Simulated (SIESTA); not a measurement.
The system is BeSe.

```
CELL_PARAMETERS angstrom
0.00000 2.53500 2.53500
2.53500 0.00000 2.53500
2.53500 2.53500 0.00000
ATOMIC_POSITIONS crystal
Se 0.75000 0.75000 0.75000
Be 0.00000 0.00000 0.00000
```

- Program: SIESTA 5.4.2
- Task: single point
- Functional: PBE
- Potentials or basis: PseudoDojo 0.4 standard (PBE files)
- Basis: DZP (energy shift 0.002 Ry)
- Grid cutoff: 800 Ry
- Energy shift: 0.002 Ry
- k mesh: 9 × 9 × 9
- Occupations: fermi-dirac, width 0.05 eV
- Spin: no spin polarisation

On this cell: pressure 4.8 GPa; largest force zero by symmetry; band gap on the k mesh 3.00 eV, indirect (least direct gap 5.33 eV).

The same run follows on a disturbed copy (atoms moved at random, drawn with an rms of 0.05 Å):

```
Se Be
1.0
     0.00000    2.53500    2.53500
     2.53500    0.00000    2.53500
     2.53500    2.53500    0.00000
Se Be
1 1
Direct
  0.74713 0.76402 0.73614
  0.00080 0.99373 0.99861
```

Question: What does the disturbed cell give?

Answer: The energy moves by +7.2 meV/atom; pressure 6.5 GPa; largest force 0.740 eV/Å; band gap on the k mesh 2.75 eV, indirect (least direct gap 4.98 eV).

Forces on the atoms (eV/Å):
```
Se  -0.017  0.507 -0.538
Be   0.019 -0.507  0.539
```

Stress tensor (GPa, compression positive):
```
 6.56  2.35 -2.14
 2.35  6.42 -0.17
-2.14 -0.17  6.41
```

Caveats: semicore shells carry a single zeta, which can move pressures by several GPa and volumes by a few percent; an odd mesh through Γ misses points on the zone boundary, where band edges often lie; the basis of atomic orbitals isn't converged, which shifts pressures, moduli and gaps.

Timing: two timed runs behind this (PBE single point; inputs of 2 atoms) took 29 s of wall time each, on one thread of Arm Neoverse V2. Launch command: `siesta < BeSe.fdf > BeSe.out 2>&1`. The hosts were shared with other jobs.
